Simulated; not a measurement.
Independent-particle absorption of InPS₄ (I-4, a = 5.852 Å, b = 5.852 Å, c = 9.157 Å, α = 90.00°, β = 90.00°, γ = 90.00°), no local fields or excitons, 0.1 eV broadening. Method: DFT PBE, scalar-relativistic, plane waves, PAW.

Settings: cutoff 420 eV, Γ-centred mesh 8×8×8 on the computed 6-atom cell, Gaussian smearing of 0.02 eV; no spin polarisation. The spectrum is summed on a 12×12×12 mesh.

```yaml
crystal:
  lattice:
    - [-2.92625, 2.92625, 4.57834]
    - [2.92625, -2.92625, 4.57834]
    - [2.92625, 2.92625, -4.57834]
  atoms:
    - { symbol: In, position: [0.00000, 0.00000, 0.00000] }
    - { symbol: P, position: [0.25000, 0.75000, 0.50000] }
    - { symbol: S, position: [0.35853, 0.43520, 0.53059] }
    - { symbol: S, position: [0.56480, 0.09539, 0.92334] }
    - { symbol: S, position: [0.90461, 0.82794, 0.46941] }
    - { symbol: S, position: [0.17206, 0.64147, 0.07666] }
```

photon energy (eV), ε2,xx and a bar:
```
      0.0       0.00
      0.4       0.00
      0.8       0.00
      1.2       0.00
      1.6       0.00
      1.8       0.00
      2.2       0.00
      2.6       0.06
      3.0       6.26 ###################
      3.4       5.02 ###############
      3.8       4.48 #############
      4.2       7.12 #####################
      4.6      10.08 ##############################
      5.0       7.30 ######################
      5.2       7.84 #######################
      5.6       5.89 ##################
      6.0       7.17 #####################
      6.4       6.70 ####################
      6.8       4.64 ##############
      7.2       6.20 ##################
      7.6       6.63 ####################
      8.0       5.55 #################
      8.2       4.82 ##############
      8.6       6.09 ##################
      9.0       4.84 ##############
      9.4       3.65 ###########
      9.8       2.87 #########
     10.2       2.21 #######
     10.6       1.86 ######
     11.0       1.67 #####
     11.4       1.81 #####
     11.6       1.49 ####
     12.0       1.39 ####
     12.4       1.33 ####
     12.8       1.07 ###
     13.2       0.98 ###
```

The strongest peak lies near 4.4 eV. ε∞ (xx, yy, zz) = 6.5, 6.5, 6.2.

Cost: 1 run of about 7.4 core-minutes, on Intel Xeon Platinum 8488C (Sapphire Rapids) (shared hosts).